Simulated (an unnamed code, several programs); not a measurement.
Cs2HgF4 (I4/mmm) from a database of computed structures, relaxed with r2SCAN in the unnamed code (plane waves, PAW): the symmetry is I4/mmm (No. 139, tetragonal); conventional cell a = 4.644 Å, c = 14.509 Å, 22.35 Å³ an atom. Cs is surrounded by 9 F at 2.93–3.29 Å; Hg is surrounded by 6 F at 2.24–2.32 Å; F is surrounded by 1 Hg at 2.24 Å and 5 Cs at 2.93–3.29 Å; F is surrounded by 2 Hg at 2.32 Å and 4 Cs at 3.12 Å. The cell was then scaled with its shape and fractional coordinates held, which makes it stiffer than a relaxed compression. The values are computed, spin-unpolarised, and not measurements.

```csv
V (Å³/atom),E (meV/atom)
21.005,13.06
22.346,0.00
23.016,2.58
23.687,9.91
```

**Question.** Pass a cubic E = c₀ + c₁u + c₂u² + c₃u³, with u = V − 22.513 Å³, through these points.

**Answer.** c₀ = 0.15, c₁ = +1.907, c₂ = 6.110, c₃ = -0.5530 (meV and Å³).

**Question.** Where is the minimum, and what bulk modulus follows?

**Answer.** dE/du = 0 at u = -0.153, so V₀ = 22.36 Å³. B = V₀ d²E/dV² = 22.36 × (2c₂ + 6c₃u) = 22.36 × 12.726 = 285 meV/Å³, and 1 meV/Å³ is 0.16022 GPa: 46 GPa. A third-order Birch-Murnaghan fit to all five points gives 22.36 Å³ and 45 GPa.

**Question.** Predict the energy and the pressure at the withheld volume, 21.676 Å³.

**Answer.** With u = -0.837: E ≈ 3.16 meV and P = −dE/dV ≈ +1.52 GPa. The run gives 3.12 meV and, from its stress, +1.51 GPa.

Cost: 5 of the runs behind this (r2SCAN single point; inputs of 7 atoms) took 12 to 13 s of wall time each (median 13 s), on 2 threads of Arm Neoverse V2. Launch command: `dft run input.yaml --threads 2 --pin off --max-ram 3686MiB --backend cpu --events-out ev --progress --plain --runs-dir out`. The hosts were shared, and the unnamed code was a development build.
